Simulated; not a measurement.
The system is LuTe.

```xyz
2
Lattice="0.0000 2.9805 2.9805 2.9805 0.0000 2.9805 2.9805 2.9805 0.0000" Properties=species:S:1:pos:R:3 pbc="T T T"
Lu    0.0000    0.0000    0.0000
Te    2.9805    2.9805    2.9805
```

| Item | Value |
| --- | --- |
| Program | unnamed code |
| Task | single point |
| Functional | PBE |
| Potentials or basis | all-electron LAPW, scalar-relativistic |
| Cutoff | 230 eV (chosen from the basis error) |
| Basis error allowed | 0.001 eV/atom |
| k mesh | 8 × 8 × 8 |
| Occupations | fermi-dirac, width 0.05 eV |
| Spin | no spin polarisation |

On this cell: pressure 3.2 GPa; largest force zero by symmetry; band gap on the k mesh none (metal or under the smearing width).

The same run follows on a disturbed copy (atoms moved at random, drawn with an rms of 0.05 Å):

```
Lu Te
1.0
     0.00000    2.98050    2.98050
     2.98050    0.00000    2.98050
     2.98050    2.98050    0.00000
Lu Te
1 1
Direct
  0.99292 0.99845 0.01098
  0.49355 0.50830 0.50831
```

Task: What changes?

Result: The energy (extrapolated to zero smearing) moves by +2.4 meV/atom; pressure 3.2 GPa; largest force 0.250 eV/Å; band gap on the k mesh none (metal or under the smearing width).

Forces in eV/Å, atoms in the order of the input:
```
Lu   0.139 -0.039  0.203
Te  -0.139  0.039 -0.203
```

Stress tensor (GPa, compression positive):
```
 3.20  0.00 -0.02
 0.00  3.14  0.00
-0.02  0.00  3.26
```

Cost: of two timed runs behind this (PBE single point; inputs of 2 atoms), the shorter took 15 s of wall time and the longer 2.8 min, on one thread of Intel Xeon Platinum 8259CL (Skylake/Cascade Lake). Launch command: `dft run input.yaml --threads 1 --pin off --max-ram 3072MiB --backend cpu --events-out ev --progress --plain --runs-dir out`. The hosts were shared, and the program was a development build.
